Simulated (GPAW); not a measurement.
# SiC (Moissanite 3C) (F-43m) in GPAW: a series of runs

The runs below take SiC (Moissanite 3C) through band structure, with PBEsol, RPBE, revPBE, BLYP.

Everything below comes from runs of GPAW 26.7.0. Logs are shortened: lines on timing, memory, paths and dates and some standing lists are left out, and cuts for length are marked. The log counts tension as positive stress, the text compression.

**Experimental background.**

From “Insight into the structural, elastic and electronic properties of a new orthorhombic 6O-SiC polytype”, 2020, pmc:7200658, for a bulk crystal of SiC: band gap 2.4 eV (indirect).

The results are compared with them further down.

## Step 1: Starting point

The structure is cubic, space group F-43m (No. 216). The conventional cell has a = 4.358 Å, b = 4.358 Å, c = 4.358 Å, α = 90.00°, β = 90.00°, γ = 90.00°. Around Si (site symmetry -43m) lie 4 C at 1.89 Å. C (site symmetry -43m) has 4 Si at 1.89 Å as nearest neighbours.

## Step 2: Band structure, PBEsol

run.py

```python
from ase import Atoms
from ase.dft.bandgap import bandgap
from ase.io import write
from ase.units import Bohr, GPa
from gpaw import GPAW, PW, setup_paths
from gpaw.elf import elf_from_dft_calculation

setup_paths.insert(0, '.')

atoms = Atoms(['Si', 'C'],
              cell=[[0.0, 2.179, 2.179],
                    [2.179, 0.0, 2.179],
                    [2.179, 2.179, 0.0]],
              scaled_positions=[[0.0, 0.0, 0.0],
                                [0.75, 0.75, 0.75]],
              pbc=True)

calc = GPAW(mode=PW(800),
            xc='PBEsol',
            kpts={'size': (10, 10, 10), 'gamma': True},
            occupations={'name': 'fermi-dirac', 'width': 0.05},
            nbands=11,
            convergence={'density': 1e-05, 'energy': 1e-05},
            maxiter=150,
            txt='gpaw.txt')
atoms.calc = calc
energy = atoms.get_potential_energy()
forces = atoms.get_forces()
stress = atoms.get_stress()
calc.write('gs.gpw')
write('result.traj', atoms)
print(f'Energy: {energy:.6f} eV')
print('Forces (eV/A):')
print(forces.round(4))
print('Stress (GPa):', (stress / GPa).round(3))
print('Fermi level:', round(calc.get_fermi_level(), 4), 'eV')
print(f'Gap: {bandgap(calc)[0]:.4f} eV, direct: {bandgap(calc, direct=True)[0]:.4f} eV')

# fields on the real-space grid
write('density.cube', atoms, data=calc.get_pseudo_density() * Bohr**3)
write('potential.cube', atoms, data=calc.get_electrostatic_potential())
write('elf.cube', atoms, data=elf_from_dft_calculation(calc).data)

path = atoms.cell.bandpath('GXWKGLUWLK,UX', npoints=60, eps=1e-4)
bs_calc = calc.fixed_density(kpts=path, symmetry='off', nbands=19,
                             convergence={'bands': 'CBM+6.0', 'eigenstates': 1e-6}, txt='bands.txt')
bs = bs_calc.band_structure()
bs.write('bs.json')
print(f'Gap on the path: {bandgap(bs_calc)[0]:.4f} eV')
```

Potentials or basis: PAW data sets generated in the run's folder for this functional, pw.

Run with:

```bash
$ gpaw-setup -f PBEsol C Si
$ OMP_NUM_THREADS=1 python run.py
```

gpaw.txt:

```text
__  _  _
 | _ |_)|_||  |
 |__||  | ||/\| - 26.7.0

Input parameters:
  mode=PW(ecut=800.0),
  convergence={'density': 1e-05, 'energy': 1e-05},
  kpts=MonkhorstPack(size=(10, 10, 10), gamma=True),
  maxiter=150,
  nbands=11,
  occupations=Occupations(name='fermi-dirac', width=0.05),
  xc=XC(name='PBEsol')

Diagonalizing LCAO Hamiltonian
Converting LCAO to pw mode

                 C

       Si

Atoms  # Å, Bohr magnetons
|   | symbol |        x |        y |        z |    initial magnetic moments |
|---|--------|----------|----------|----------|-----------------------------|
| 0 |     Si | 0.000000 | 0.000000 | 0.000000 | ( 0.0000,  0.0000,  0.0000) |
| 1 |      C | 3.268500 | 3.268500 | 3.268500 | ( 0.0000,  0.0000,  0.0000) |

Unit cell  # Å
| periodic |        x |        y |        z |  lengths |    angles |
|----------|----------|----------|----------|----------|-----------|
|      yes | 0.000000 | 2.179000 | 2.179000 | 3.081571 | 60.000000 |
|      yes | 2.179000 | 0.000000 | 2.179000 | 3.081571 | 60.000000 |
|      yes | 2.179000 | 2.179000 | 0.000000 | 3.081571 | 60.000000 |

Number of symmetries: 24
Symmetry operations  # r_c * U_cc + t_c -> r_c
|    | kind |            matrix            |
|----|------|------------------------------|
|  0 |  E   |  1, 0, 0,  0, 1, 0,  0, 0, 1 |
|  1 |  σ   |  1, 0, 0,  0, 0, 1,  0, 1, 0 |
|  2 |  σ   |  1, 0,-1,  0, 1,-1,  0, 0,-1 |
|  3 |  C3  |  1, 0,-1,  0, 0,-1,  0, 1,-1 |
|  4 |  C3  |  1,-1, 0,  0,-1, 1,  0,-1, 0 |
|  5 |  σ   |  1,-1, 0,  0,-1, 0,  0,-1, 1 |
|  6 |  σ   |  0, 1, 0,  1, 0, 0,  0, 0, 1 |
|  7 |  C3  |  0, 1, 0,  0, 0, 1,  1, 0, 0 |
|  8 |  C2  |  0, 1,-1,  1, 0,-1,  0, 0,-1 |
|  9 |  S4  |  0, 1,-1,  0, 0,-1,  1, 0,-1 |
| 10 |  C3  |  0, 0, 1,  1, 0, 0,  0, 1, 0 |
| 11 |  σ   |  0, 0, 1,  0, 1, 0,  1, 0, 0 |
| 12 |  S4  |  0, 0,-1,  1, 0,-1,  0, 1,-1 |
| 13 |  C3  |  0, 0,-1,  0, 1,-1,  1, 0,-1 |
| 14 |  S4  |  0,-1, 1,  1,-1, 0,  0,-1, 0 |
| 15 |  C2  |  0,-1, 1,  0,-1, 0,  1,-1, 0 |
| 16 |  C3  |  0,-1, 0,  1,-1, 0,  0,-1, 1 |
| 17 |  S4  |  0,-1, 0,  0,-1, 1,  1,-1, 0 |
| 18 |  S4  | -1, 1, 0, -1, 0, 1, -1, 0, 0 |
| 19 |  C3  | -1, 1, 0, -1, 0, 0, -1, 0, 1 |
| 20 |  C3  | -1, 0, 1, -1, 1, 0, -1, 0, 0 |
| 21 |  S4  | -1, 0, 1, -1, 0, 0, -1, 1, 0 |
| 22 |  σ   | -1, 0, 0, -1, 1, 0, -1, 0, 1 |
| 23 |  C2  | -1, 0, 0, -1, 0, 1, -1, 1, 0 |

BZ-sampling:
  Number of BZ points: 1000
  Number of IBZ points: 47

  Monkhorst-Pack size: [10, 10, 10]
  Monkhorst-Pack shift: [0.05, 0.05, 0.05]

K-points  # in reciprocal-cell coordinates
|     |                                coordinates |     weight |
|-----|--------------------------------------------|------------|
|   0 | (  0.00000000,   0.00000000,   0.00000000) | 0.00100000 |
|   1 | (  0.10000000,   0.10000000,   0.00000000) | 0.00600000 |
|   2 | (  0.10000000,   0.10000000,   0.10000000) | 0.00800000 |
|   3 | (  0.20000000,   0.10000000,   0.10000000) | 0.01200000 |
|   4 | (  0.20000000,   0.20000000,   0.00000000) | 0.00600000 |
|   5 | (  0.20000000,   0.20000000,   0.10000000) | 0.02400000 |
|   6 | (  0.20000000,   0.20000000,   0.20000000) | 0.00800000 |
|   7 | (  0.30000000,   0.20000000,   0.10000000) | 0.02400000 |
|   8 | (  0.30000000,   0.20000000,   0.20000000) | 0.02400000 |
|   9 | (  0.30000000,   0.30000000,   0.00000000) | 0.00600000 |
| ... |                                            |            |
|  46 | (  0.50000000,   0.50000000,   0.50000000) | 0.00400000 |

Plane wave coefficients: 1090
Cutoff: 800.0 eV

Spin-components: 1 (collinear spins)
Bands:           11
Projectors:      10
Spin-degeneracy: 2
Datatype:        complex128

Parallelization:
  kpt:    1
  domain: 1
  band:   1

Density:
  Valence electrons: 8.0
  Components: 1
  Grid points: [21 21 21]
  Charge: 0.0  # |e|

Potential:
  Grid points: [21 21 21]

species:
  Si:
    name:    Silicon
    Z:       14.0
    valence: 4
    core:    10
    charge:  0.0  # [|e|]
    compensation charges:
      type: gauss
      rc: 0.33  # [Å]
      lmax: 2
    cutoffs:
      filter: 1.86  # [Å]
      core: 2.06  # [Å]
    projectors
    | kind |    occ | energy [eV] | rcut [Å] |
    |------|--------|-------------|----------|
    |   3s |  2.000 |     -10.768 |    1.058 |
    |   3p |  2.000 |      -4.057 |    1.058 |
    |    s |        |      16.444 |    1.058 |
    |    p |        |      23.155 |    1.058 |
    |    d |        |       0.000 |    1.058 |

    Using partial waves for Si as LCAO basis

  C:
    name:    Carbon
    Z:       6.0
    valence: 4
    core:    2
    charge:  0.0  # [|e|]
    compensation charges:
      type: gauss
      rc: 0.20  # [Å]
      lmax: 2
    cutoffs:
      filter: 1.14  # [Å]
      core: 1.14  # [Å]
    projectors
    | kind |    occ | energy [eV] | rcut [Å] |
    |------|--------|-------------|----------|
    |   2s |  2.000 |     -13.648 |    0.635 |
    |   2p |  2.000 |      -5.232 |    0.635 |
    |    s |        |      13.563 |    0.635 |
    |    p |        |      21.979 |    0.635 |
    |    d |        |       0.000 |    0.635 |

    Using partial waves for C as LCAO basis

Reference energy: -8894.658675  # eV

eigensolver:
  PPCG
  Converge bands: occupied
  niter=2

density mixing:
  MSR1-Mixer
  Pratt-step length: 0.05
  Maximum mixing coefficient: 0.75
  Old densities: 10
  SVD Regularization: 0.005
  Good broyden scale: 1.0
  Trust region scale: 1.0
  Backstep threshold: 4.0
  History deletion threshold: 6.0
  Fourier metric: weight=20.0, sigma=0.015

occupation numbers:
  Fermi-Dirac:
    width: 0.0500  # eV

poisson solver:
  ecut: 6400.0  # eV

xc functional:
  name: PBEsol with 2 nearest neighbor stencil

convergence criteria:
- Maximum integral of absolute [dens]ity change: 1e-05 electrons / valence electron
- Maximum [total energy] change in last 3 cyles: 1e-05 eV / valence electron
- Maximum integral of absolute [eigenst]ate change: 4e-08 eV^2 / valence electron
maximum number of iterations: 150

SCF iterations
|iter     | |      energy | eigst |  dens |
|---------|-|-------------|-------|-------|
|iter:   1| |  -17.484550 | -0.14 |       |
|iter:   2| |  -17.116809 | -2.42 | -0.57 |
|iter:   3| |  -15.862363 | -0.91 | -0.62 |
|iter:   4| |  -15.861268 | -2.95 | -1.33 |
|iter:   5| |  -15.862873 | -3.57 | -1.71 |
|iter:   6| |  -15.862932 | -5.50 | -2.69 |
|iter:   7| |  -15.862936c| -6.76 | -3.34 |
|iter:   8| |  -15.862936c| -7.98c| -4.20 |
|iter:   9| |  -15.862936c| -8.90c| -5.34c|

Converged in 9 steps
Energy contributions relative to reference atoms: (reference = -8894.658675)

Energy contributions:
  Kinetic:          16.513126
  Coulomb:         -14.008794
  Zero:             -0.013918
  External:          0.000000
  Xc:              -18.353350
  Entropy:          -0.000000
  Spinorbit:         0.000000
  ----------------------------
  Free energy:     -15.862936
  Extrapolated:    -15.862936

dipole moment: (-8.042204, -8.042204, -8.042204)  # |e|*Ang

Fermi level: 8.825
Eigenvalues  # (at kpt = [0.000, 0.000, 0.000])
| band index |      eig [eV] | occ [0-2] |
|------------|---------------|-----------|
|          0 |        -7.244 |     2.000 |
|          1 |         8.187 |     2.000 |
|          2 |         8.187 |     2.000 |
|          3 |         8.187 |     2.000 |
|          4 |        14.408 |     0.000 |
|          5 |        15.426 |     0.000 |
|          6 |        15.426 |     0.000 |
|          7 |        15.426 |     0.000 |
|          8 |        22.648 |     0.000 |
|          9 |        22.651 |     0.000 |
|         10 |        24.453 |     0.000 |

Gap: 1.237 eV
Transition (v -> c):
  (s=0, k=0, n=3, [0.00, 0.00, 0.00]) -> (s=0, k=41, n=4, [0.50, 0.50, 0.00])
Direct/indirect transitions are different
Direct gap: 4.450 eV
Transition at: (s=0, k=41, n=3, [0.50, 0.50, 0.00])

Forces  # eV/Ang
|        x |        y |       z |
|----------|----------|---------|
|  0.00000 | -0.00000 | 0.00000 |  # Si   0
| -0.00000 |  0.00000 | 0.00000 |  # C    1

Stress tensor  # eV/Ang^3
|         x |         y |         z |
|-----------|-----------|-----------|
| -0.006191 |  0.000000 |  0.000000 |
|  0.000000 | -0.006191 |  0.000000 |
|  0.000000 |  0.000000 | -0.006191 |

# Writing to gs.gpw (mode='')
```

Wall time 26 s (1 thread of Arm Neoverse V1, shared host); peak memory 0.19 GiB.

What came out:

```
Free energy             : -15.8629 eV
Pressure                : 1.0 GPa
Band gap on the k mesh  : 1.24 eV, indirect (least direct gap 4.45 eV)
Band gap along the path : 1.24 eV, indirect (least direct gap 4.45 eV)
```

Levels at the corners of the path, in eV from the valence-band top:
```csv
point,band 1,band 2,band 3,band 4,band 5,band 6,band 7
Γ,-15.43,0.00,0.00,0.00,6.22,7.24,7.24
X,-10.36,-7.84,-3.21,-3.21,1.24,4.19,13.96
W,-10.12,-7.04,-5.06,-4.75,5.12,9.38,9.43
K,-10.36,-7.30,-5.62,-2.62,2.99,7.68,11.79
Γ,-15.43,0.00,0.00,0.00,6.22,7.24,7.24
L,-11.83,-8.61,-1.06,-1.06,5.37,7.14,7.14
U,-10.36,-7.30,-5.62,-2.62,2.99,7.68,11.79
W,-10.12,-7.04,-5.06,-4.75,5.12,9.38,9.43
L,-11.83,-8.61,-1.06,-1.06,5.37,7.14,7.14
K,-10.36,-7.30,-5.62,-2.62,2.99,7.68,11.79
U,-10.36,-7.30,-5.62,-2.62,2.99,7.68,11.79
X,-10.36,-7.84,-3.21,-3.21,1.24,4.19,13.96
```

## Step 3: Band structure, RPBE

run.py

```python
from ase.dft.bandgap import bandgap
from ase.io import read, write
from ase.units import GPa
from gpaw import GPAW, PW

atoms = read('SiC.xyz')

calc = GPAW(mode=PW(800),
            xc='RPBE',
            kpts={'size': (10, 10, 10), 'gamma': True},
            occupations={'name': 'fermi-dirac', 'width': 0.05},
            nbands=11,
            convergence={'density': 1e-05, 'energy': 1e-05},
            maxiter=150,
            txt='gpaw.txt')
atoms.calc = calc
energy = atoms.get_potential_energy()
forces = atoms.get_forces()
stress = atoms.get_stress()
calc.write('gs.gpw')
write('result.traj', atoms)
print(f'Energy: {energy:.6f} eV')
print('Forces (eV/A):')
print(forces.round(4))
print('Stress (GPa):', (stress / GPa).round(3))
print('Fermi level:', round(calc.get_fermi_level(), 4), 'eV')
print(f'Gap: {bandgap(calc)[0]:.4f} eV, direct: {bandgap(calc, direct=True)[0]:.4f} eV')

path = atoms.cell.bandpath('GXWKGLUWLK,UX', npoints=60, eps=1e-4)
bs_calc = calc.fixed_density(kpts=path, symmetry='off', nbands=19,
                             convergence={'bands': 'CBM+6.0', 'eigenstates': 1e-6}, txt='bands.txt')
bs = bs_calc.band_structure()
bs.write('bs.json')
print(f'Gap on the path: {bandgap(bs_calc)[0]:.4f} eV')
```

SiC.xyz

```xyz
2
Lattice="0.0000000000 2.1790000000 2.1790000000 2.1790000000 0.0000000000 2.1790000000 2.1790000000 2.1790000000 0.0000000000" Properties=species:S:1:pos:R:3 pbc="T T T"
Si     0.0000000000      0.0000000000      0.0000000000
C      3.2685000000      3.2685000000      3.2685000000
```

Potentials or basis: the program's PAW data sets (release 1.2.1) made for this functional, pw.

Run with:

```bash
$ OMP_NUM_THREADS=1 python run.py
```

It took 25 s on 1 thread of Arm Neoverse V1, shared host; peak memory 0.19 GiB.

It converged, with:

```
Free energy             : -14.1786 eV
Pressure                : 7.8 GPa
Band gap on the k mesh  : 1.36 eV, indirect (least direct gap 4.55 eV)
Band gap along the path : 1.36 eV, indirect (least direct gap 4.55 eV)
```

Levels at the corners of the path, in eV from the valence-band top:
```
point  band 1  band 2  band 3  band 4  band 5  band 6  band 7  band 8
    Γ  -15.45    0.00    0.00    0.00    6.25    7.34    7.34    7.34
    X  -10.46   -7.79   -3.20   -3.20    1.36    4.37   14.11   14.11
    W  -10.23   -7.01   -4.99   -4.70    5.23    9.47    9.53    9.84
    K  -10.46   -7.26   -5.55   -2.60    3.12    7.82   11.90   12.54
    Γ  -15.45    0.00    0.00    0.00    6.25    7.34    7.34    7.34
    L  -11.89   -8.54   -1.05   -1.05    5.47    7.24    7.24   10.13
    U  -10.46   -7.26   -5.55   -2.60    3.12    7.82   11.90   12.54
    W  -10.23   -7.01   -4.99   -4.70    5.23    9.47    9.53    9.84
    L  -11.89   -8.54   -1.05   -1.05    5.47    7.24    7.24   10.13
    K  -10.46   -7.26   -5.55   -2.60    3.12    7.82   11.90   12.54
    U  -10.46   -7.26   -5.55   -2.60    3.12    7.82   11.90   12.54
    X  -10.46   -7.79   -3.20   -3.20    1.36    4.37   14.11   14.11
```

[end of part 1 of 2]
